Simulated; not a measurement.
Vibrational response of Sn at 8 GPa

These are results of DFT PBE, scalar-relativistic, plane waves, PAW, not measurements. Plane waves to 420 eV; Γ-centred k mesh 12×12×12; Fermi-Dirac smearing of 0.15 eV. No spin polarisation. Phonons by linear response, acoustic sum rule imposed.

The cell, relaxed at 8 GPa:
```
CELL_PARAMETERS angstrom
0.00000 3.16187 3.16187
3.16187 0.00000 3.16187
3.16187 3.16187 0.00000
ATOMIC_POSITIONS crystal
Sn 0.50000 0.50000 0.50000
Sn 0.75000 0.75000 0.75000
```

In a metal, frequencies and elastic constants depend on the k mesh and the smearing, soft modes and shear constants most.

Q: Is this structure stable against zone-centre distortions?

A: Yes, at Γ: no optical mode is imaginary. Strains and other wave vectors aren't tested by this run.

Q: List the optical modes at Γ (i marks imaginary ones).

A:
```
frequency (cm⁻¹) degeneracy
             211           3
```

The bands only touch here, so at this level the crystal is a zero-gap semiconductor or semimetal, not an ordinary metal; spin–orbit coupling, left out, can open or move such a gap.

Cost: 1 run of about 0.44 core-minutes, on Intel Xeon Platinum 8488C (Sapphire Rapids) (shared hosts).